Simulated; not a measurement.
## Sn2Pt: the effect of functional

The system is Sn2Pt.

```
CELL_PARAMETERS angstrom
0.00000 3.16908 3.16908
3.16908 0.00000 3.16908
3.16908 3.16908 0.00000
ATOMIC_POSITIONS crystal
Pt 0.00000 0.00000 0.00000
Sn 0.75000 0.75000 0.75000
Sn 0.25000 0.25000 0.25000
```

The cell isn't the ideal one: volume scaled by 0.96.

Alike in all runs:

| Property | Result |
| --- | --- |
| Program | unnamed code |
| Task | single point |
| Potentials or basis | built-in PAW |
| k mesh | 7 × 7 × 7 |
| Occupations | fermi-dirac, width 0.05 eV |
| Spin | no spin polarisation |

```tsv
functional	cutoff	pressure (GPa)
LDA	420 eV (not typed: the program's choice for these potentials)	?
PBE	420 eV (not typed: the program's choice for these potentials)	12.2
PBEsol	420 eV (not typed: the program's choice for these potentials)	7.0
r2SCAN	500 eV (not typed: the program's choice for these potentials)	8.7
```

Task: What does the run with functional LDA give?

Result: Pressure 4.2 GPa.

Caveats: the PAW data sets come from PBE, with cores solved anew for the run's functional, which leaves a small shift of forces and pressure (some runs).

Wall time of the runs with 3 atoms in the input: PBE single point, 1 s; PBEsol single point, 1.1 s; LDA single point, 1.3 s; r2SCAN single point, 3.6 s. They ran on 2 threads of Arm Neoverse V2. This isn't a like-for-like benchmark. The hosts were shared, so the times are rough. The program was a development build.
